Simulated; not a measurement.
The cell is the one relaxed in the Materials Project (mp-734), not relaxed further here; entries there can be hypothetical. The listed cell was then made from it by scaling, straining or moving an atom.

An input for LaHg: DFT, PBE, all-electron PAW with datasets made for the crystal, scalar-relativistic.

Command: `dft run input.yaml --threads 1 --pin off --max-ram 2048MiB --backend cpu --events-out ev --progress --plain --runs-dir out` The run took 7 s on 1 thread of Arm Neoverse V2, on a shared host, peak memory 0.47 GiB.

```yaml
crystal:
  lattice:
    - [3.8318564439, 0.0, 0.0]
    - [0.0, 3.8318564439, 0.0]
    - [0.0, 0.0, 3.8318564439]
  atoms:
    - { symbol: La, position: [0.5, 0.5, 0.5] }
    - { symbol: Hg, position: [0.0, 0.0, 0.0] }
kpoints:
  mp_grid: { grid: [9, 9, 9] }
scf:
  occupations: { method: fermi_dirac, width: 0.05 }
hamiltonian:
  xc: pbe
  pseudopotentials: { kind: all_electron, datasets: crystal }
output:
  forces: true
  stress: true
  eigenvalues: true
  efg: { contact_densities: true }
```

Set-up and iterations as logged by the program (the results part is left out, to be predicted):

```
hamiltonian.pseudopotentials.datasets: crystal makes datasets for this crystal and solves the spheres of its atoms anew in each pass: cutoff 260.0 eV, the density's 1040.0 eV; for an error of 0.50 meV an atom under PBE, 1.0 meV for the cell; an energy difference from a run of another recipe may be off by several times the error for the cell, under r2SCAN by more, where some 0.1 meV an atom stays at smaller errors; La in spheres of 1.376 Å, 11 of its electrons in bands; Hg in spheres of 1.376 Å, 12 of its electrons in bands
band count auto-derived: 24 (N_el = 23.0; filled up to band 12; 16 by the electrons, moments and atoms)
Engine: dft
Pseudopotentials: kind: all_electron
Pseudopotential: La, paw, valence charge 11, recommended cutoff 260 eV (normal), Koelling and Harmon's equation, gaussian nucleus
Pseudopotential: Hg, paw, valence charge 12, recommended cutoff 260 eV (normal), Koelling and Harmon's equation, gaussian nucleus
Functional definition: PBE
  parameter kappa = 0.804
  parameter beta = 0.06672455060314922
  exchange = pbe_x(kappa = kappa, mu = beta*pi^2/3)
  correlation = pbe_c(beta = beta)
Crystal: 2 atoms, lattice volume = 56.264 Å³
Basis set: ecut = 260 eV, 515 PW (Γ), exchange–correlation on 48×48×48 points (8 copies of the dense FFT grid, shifted against one another)
Bands: 24, of which v1, the nominal top of the filled ones, is band 12 counted from 1 (11 counted from 0)
Symmetry: 48 space group operations
Space group: Pm-3m (ITA 221), of the structure as read, at distance tolerance 3.8e-5 Å
k-points: 35 of 729
Non-local potential: La, projectors of the file, l = 0: 2, l = 1: 2, l = 2: 1, l = 3: 2
Non-local potential: Hg, projectors of the file, l = 0: 1, l = 1: 1, l = 2: 2
PAW form: soft (Blöchl's): semilocal exchange-correlation on the pseudo side does not see the compensation charge
PAW one-centre angular grid: La, 590 points (default); XC on its mesh's 1849 points in the sphere
PAW one-centre angular grid: Hg, 590 points (default); XC on its mesh's 1813 points in the sphere
Initial density: superposition of atomic densities (neutral atoms: chi_scale 0, normalization atom)
Initial wavefunctions: pseudopotential atomic-orbital guess
Functional: x = pbe(κ = 0.804, μ = 0.2195149727645171), c = pbe(β = 0.06672455060314922)
iter 1 solved again at ethr=8.97e-3 eV; its pass at ethr=1.00e-1 eV (dr2=2.06e0 eV) is discarded
SCF iter   1: F=—  HF=-764939.588048 eV  |F-HF|=—  |Δ(HF+E_count)|=         —  Δρ=4.65e-2  dr2=2.08e0  ethr=8.97e-3  ⟨swp⟩=2.1  Hψ=4870  notcnv=0
SCF iter   2: F=—  HF=-764939.181877 eV  |F-HF|=—  |Δ(HF+E_count)|=   4.06e-1  Δρ=2.19e-2  dr2=4.84e-1  ethr=8.97e-3  ⟨swp⟩=2.0  Hψ=1680  notcnv=0
iter 3 solved again at ethr=4.66e-5 eV; its pass at ethr=2.10e-3 eV (dr2=1.07e-2 eV) is discarded
SCF iter   3: F=—  HF=-764939.003347 eV  |F-HF|=—  |Δ(HF+E_count)|=   1.79e-1  Δρ=4.48e-3  dr2=1.06e-2  ethr=4.66e-5  ⟨swp⟩=2.4  Hψ=3740  notcnv=0
SCF iter   4: F=—  HF=-764939.020649 eV  |F-HF|=—  |Δ(HF+E_count)|=   1.73e-2  Δρ=3.23e-3  dr2=3.64e-3  ethr=4.60e-5  ⟨swp⟩=3.0  Hψ=1917  notcnv=0
SCF iter   5: F=—  HF=-764939.023703 eV  |F-HF|=—  |Δ(HF+E_count)|=   3.05e-3  Δρ=4.14e-4  dr2=9.09e-5  ethr=1.58e-5  ⟨swp⟩=3.0  Hψ=1383  notcnv=0
SCF iter   6: F=—  HF=-764939.023726 eV  |F-HF|=—  |Δ(HF+E_count)|=   2.34e-5  Δρ=1.70e-4  dr2=2.04e-5  ethr=3.95e-7  ⟨swp⟩=2.7  Hψ=1855  notcnv=0
SCF iter   7: F=—  HF=-764939.023730 eV  |F-HF|=—  |Δ(HF+E_count)|=   3.80e-6  Δρ=8.02e-5  dr2=3.35e-6  ethr=8.89e-8  ⟨swp⟩=3.0  Hψ=1461  notcnv=0
SCF iter   8: F=—  HF=-764939.023730 eV  |F-HF|=—  |Δ(HF+E_count)|=   1.14e-7  Δρ=2.34e-5  dr2=3.16e-7  ethr=1.46e-8  ⟨swp⟩=3.0  Hψ=1303  notcnv=0
SCF iter   9: F=-764939.023730 eV  HF=-764939.023730 eV  |F-HF|=2.72e-8  |Δ(HF+E_count)|=   4.64e-8  Δρ=6.42e-6  dr2=4.17e-8  ethr=1.38e-9  ⟨swp⟩=3.0  Hψ=1392  notcnv=0
```

(1) What pressure will this run report?

## Answers

(1) 3.91 GPa (positive in compression).
